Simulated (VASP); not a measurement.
Wanted: the native input for a VASP 6.6.1 run.

- Task: relaxation of cell and atoms
- Functional: revPBE
- Dispersion: D3
- Potentials or basis: VASP PAW PBE potentials, release 64 (Ga_d, P)
- Cutoff: 600 eV
- k mesh: 8 × 8 × 4
- Occupations: fermi-dirac, width 0.05 eV
- Spin: no spin polarisation
- Further INCAR settings: ALGO = Normal; EDIFF = 1e-07; IBRION = 2; EDIFFG = -0.02; NSW = 40; ISIF = 3

The structure of GaP lies in POSCAR:

```
GaP
1.0
    3.8417188846      0.0000000000      0.0000000000
   -1.9208594423      3.3270261483      0.0000000000
    0.0000000000      0.0000000000      6.3329327300
Ga P
2 2
Direct
    0.3333333333      0.6666666667      0.0000544900
    0.6666666667      0.3333333333      0.5000544900
    0.3333333333      0.6666666667      0.3739455100
    0.6666666667      0.3333333333      0.8739455100
```

Measurements of this composition are mostly on another form, of space group No. 216.

One way to write it, as run:

INCAR

```
SYSTEM = GaP
PREC = Accurate ; ENCUT = 600
EDIFF = 1E-7 ; ISMEAR = -1
SIGMA = 0.05 ; LREAL = .False.
LASPH = .True. ; NELM = 60
ALGO = Normal ; ISIF = 3
LWAVE = .False. ; LCHARG = .False.
GGA = RE ; IVDW = 11
IBRION = 2 ; NSW = 40
EDIFFG = -0.02
```

KPOINTS

```
Automatic mesh
0
Gamma
  8 8 4
  0 0 0
```

Potentials or basis: VASP PAW PBE potentials, release 64 (Ga_d, P).

Run with:

```console
$ cat potpaw_PBE.64/Ga_d/POTCAR potpaw_PBE.64/P/POTCAR > POTCAR
$ mpirun -np 1 vasp_std > vasp.out
```

Results of the run:

```
Relaxed volume                         : 20.47 Å³/atom
Relaxed cell                           : a = 3.853 Å, b = 3.853 Å, c = 6.368 Å, α = 90.00°, β = 90.00°, γ = 120.00°
Space group after relaxing (to 0.05 Å) : P6_3mc (No. 186)
Energy gained by relaxing              : 0.8 meV/atom
Ionic steps                            : 4
Pressure after relaxing                : 0.0 GPa
Largest force after relaxing           : 0.010 eV/Å
Band gap on the k mesh                 : 1.43 eV, direct
Dispersion energy per atom             : -0.368 eV
```

Caveat: the PAW data sets were made with another functional, which shifts forces and pressure a little.

Wall time 99 s on 1 thread of Intel(R) Xeon(R) 6975P-C (Granite Rapids) (shared host), peak memory 0.27 GiB.
